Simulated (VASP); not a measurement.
Crystal: Al2O3.

```
Al O
1.0
     2.39880    1.38495    4.46271
    -2.39880    1.38495    4.46271
     0.00000   -2.76990    4.46271
Al O
4 6
Direct
  0.69320 0.69320 0.69320
  0.30680 0.30680 0.30680
  0.50000 0.50000 0.50000
  0.00000 0.00000 0.00000
  0.10797 0.39604 0.72036
  0.27964 0.89203 0.60396
  0.60396 0.27964 0.89203
  0.39604 0.72036 0.10797
  0.72036 0.10797 0.39604
  0.89203 0.60396 0.27964
```

Measurements of this composition are mostly on another form, of space group No. 167.

- Program: VASP 6.6.1
- Task: relaxation of cell and atoms
- Functional: RPBE
- Dispersion: D3
- Potentials or basis: VASP PAW PBE potentials, release 64 (Al, O)
- Cutoff: 600 eV
- k mesh: 7 × 7 × 7
- Occupations: fermi-dirac, width 0.05 eV
- Spin: no spin polarisation

At the start: pressure 6.2 GPa; volume 8.90 Å³/atom.

Task: How do energy, volume and symmetry change on relaxing?

Result: Over 13 steps the energy falls by 5.6 meV/atom and the volume is 9.10 Å³/atom (+2.3 %); space group R-3 (No. 148, to 0.05 Å).

Step by step:
```csv
step,energy change (eV),largest force (eV/Å),pressure (GPa),volume (Å³)
1,0.0000,0.4171,6.16,88.96
2,-0.0006,0.3634,-5.89,93.44
3,-0.0537,0.0928,-0.18,91.16
4,-0.0537,0.0939,-0.06,91.11
5,-0.0552,0.0330,0.00,91.07
6,-0.0553,0.0363,0.00,91.06
7,-0.0554,0.0109,-0.10,91.06
8,-0.0554,0.0109,-0.10,91.06
9,-0.0555,0.0085,0.04,90.99
10,-0.0555,0.0083,0.05,90.99
11,-0.0555,0.0056,0.00,91.00
12,-0.0555,0.0051,-0.01,91.00
13,-0.0555,0.0011,0.00,91.00
```

Final structure:
```cif
data_structure
_symmetry_space_group_name_H-M 'P 1'
_symmetry_Int_Tables_number 1
_cell_length_a 5.2900
_cell_length_b 5.2900
_cell_length_c 5.2900
_cell_angle_alpha 54.399
_cell_angle_beta 54.399
_cell_angle_gamma 54.399
_cell_volume 91.00
loop_
_atom_site_label
_atom_site_type_symbol
_atom_site_fract_x
_atom_site_fract_y
_atom_site_fract_z
_atom_site_occupancy
Al1 Al 0.69377 0.69377 0.69377 1
Al2 Al 0.30623 0.30623 0.30623 1
Al3 Al 0.50000 0.50000 0.50000 1
Al4 Al 0.00000 0.00000 0.00000 1
O1 O 0.10706 0.39687 0.72296 1
O2 O 0.27704 0.89294 0.60313 1
O3 O 0.60313 0.27704 0.89294 1
O4 O 0.39687 0.72296 0.10706 1
O5 O 0.72296 0.10706 0.39687 1
O6 O 0.89294 0.60313 0.27704 1
```

Caveat: the PAW data sets were made with another functional, which shifts forces and pressure a little.

Cost: the RPBE+D3 cell relaxation behind this (10 atoms in its input) needed 14 min of wall time on one MPI rank of AMD EPYC 9R45 (Zen 5). Command: `mpirun -np 1 vasp_std > vasp.out`. The host was shared with other jobs.
